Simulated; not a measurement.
**ZnIn2S4: further runs on the relaxed cell**

The task here is to estimate one member of a computed series from the others.

Program: an electronic-structure code. Level of theory: DFT PBE+D3(BJ), scalar-relativistic, plane waves, PAW. These are calculated values, not measurements.

2 further runs of the same task are left out: 2 set aside as unsound or not needed.

## The starting structure

Symmetry: P6_3mc, No. 186, hexagonal system. The conventional cell has a = 3.883 Å, b = 3.883 Å, c = 24.346 Å, α = 90.00°, β = 90.00°, γ = 120.00°. Around Zn (site symmetry 3m) lie 4 S at 2.31 to 2.54 Å. Around In (site symmetry 3m) lie 4 S at 2.45 to 2.49 Å. Around In (site symmetry 3m) lie 6 S at 2.57 to 2.71 Å. Around S (site symmetry 3m) lie 3 Zn at 2.31 Å. S (site symmetry 3m) is surrounded by 3 In at 2.49 Å. S (site symmetry 3m) is surrounded by 4 In at 2.45 to 2.71 Å. Around S (site symmetry 3m) lie 1 Zn at 2.54 Å and 3 In at 2.57 Å.

Structure file:

```
Zn In S
1.0
     3.88333    0.00000    0.00000
    -1.94166    3.36306    0.00000
     0.00000    0.00000   24.34570
Zn In S
2 4 8
Direct
  0.00000 0.00000 0.41301
  0.00000 0.00000 0.91301
  0.33333 0.66667 0.09341
  0.66667 0.33333 0.59341
  0.66667 0.33333 0.25676
  0.33333 0.66667 0.75676
  0.66667 0.33333 0.43520
  0.33333 0.66667 0.93520
  0.00000 0.00000 0.04932
  0.00000 0.00000 0.54932
  0.33333 0.66667 0.19414
  0.66667 0.33333 0.69414
  0.00000 0.00000 0.30865
  0.00000 0.00000 0.80865
```

It is the result of an earlier relaxation at this level (volume 22.71 Å³/atom; gap on the mesh: 0.27 eV).

Set-up of the first run:

File input.yaml:

```yaml
crystal:
  lattice:
    - [3.8833290064, 0.0, 0.0]
    - [-1.9416645032, 3.3630615708, 0.0]
    - [0.0, 0.0, 24.3457040612]
  atoms:
    - { symbol: Zn, position: [0.0, 0.0, 0.4130118123] }
    - { symbol: Zn, position: [0.0, 0.0, 0.9130118123] }
    - { symbol: In, position: [0.3333333333, 0.6666666667, 0.0934100735] }
    - { symbol: In, position: [0.6666666667, 0.3333333333, 0.5934100735] }
    - { symbol: In, position: [0.6666666667, 0.3333333333, 0.2567641098] }
    - { symbol: In, position: [0.3333333333, 0.6666666667, 0.7567641098] }
    - { symbol: S, position: [0.6666666667, 0.3333333333, 0.4351996268] }
    - { symbol: S, position: [0.3333333333, 0.6666666667, 0.9351996268] }
    - { symbol: S, position: [0.0, 0.0, 0.0493230533] }
    - { symbol: S, position: [0.0, 0.0, 0.5493230533] }
    - { symbol: S, position: [0.3333333333, 0.6666666667, 0.1941367392] }
    - { symbol: S, position: [0.6666666667, 0.3333333333, 0.6941367392] }
    - { symbol: S, position: [0.0, 0.0, 0.3086545851] }
    - { symbol: S, position: [0.0, 0.0, 0.8086545851] }
basis:
  ecutwfc: 420
kpoints:
  mp_grid: { grid: [12, 12, 2] }
hamiltonian:
  xc: pbesol
scf:
  occupations: { method: gaussian, width: 0.01 }
output:
  forces: true
  stress: true
  eigenvalues: true
relax:
  adjacent_minimum: "off"
  f_tol: 0.005
  max_steps: 50
  cell: { stress_tol: 0.05 }
```

Command:

```sh
$ dft run input.yaml --threads 4 --pin off --max-ram 10240MiB --backend cpu --events-out ev --progress --plain --runs-dir out
```

Steps of the session up to this table: Relaxing with PBEsol; Relaxing with PBE; The cell under LDA.

One of the session's tables, all rows but one given; the rest of the session is left out.

It belongs to the step «Relaxed cells side by side». 

| functional | a (Å) | b (Å) | c (Å) | volume (Å³/atom) | gap on the mesh (eV) |
| --- | --- | --- | --- | --- | --- |
| PBE+D3(BJ) | 3.883 | 3.883 | 24.346 | 22.71 | 0.27 |
| PBEsol | 3.866 | 3.866 | 24.349 | 22.51 | 0.23 |
| PBE | ? | ? | ? | ? | ? |
| LDA | 3.829 | 3.829 | 23.960 | 21.73 | 0.28 |

**Question.** Estimate the row for PBE.

As computed: a (Å): 3.923; b (Å): 3.923; c (Å): 25.369; volume (Å³/atom): 24.16; gap on the mesh (eV): 0.11. In the column «a (Å)» it is the highest.

Wall times with 14 atoms in the input, where recorded: PBEsol cell relaxation, 2.3 min; LDA cell relaxation, 2.3 min; PBE cell relaxation, 2.5 min; PBE+D3(BJ) cell relaxation, 8.6 min. They ran on 4 threads of Intel Xeon 6975P-C (Granite Rapids) or Intel Xeon at 2.5 GHz (Skylake/Cascade Lake). Each time covers all that its run computed. The hosts were shared, and the program was a development build.
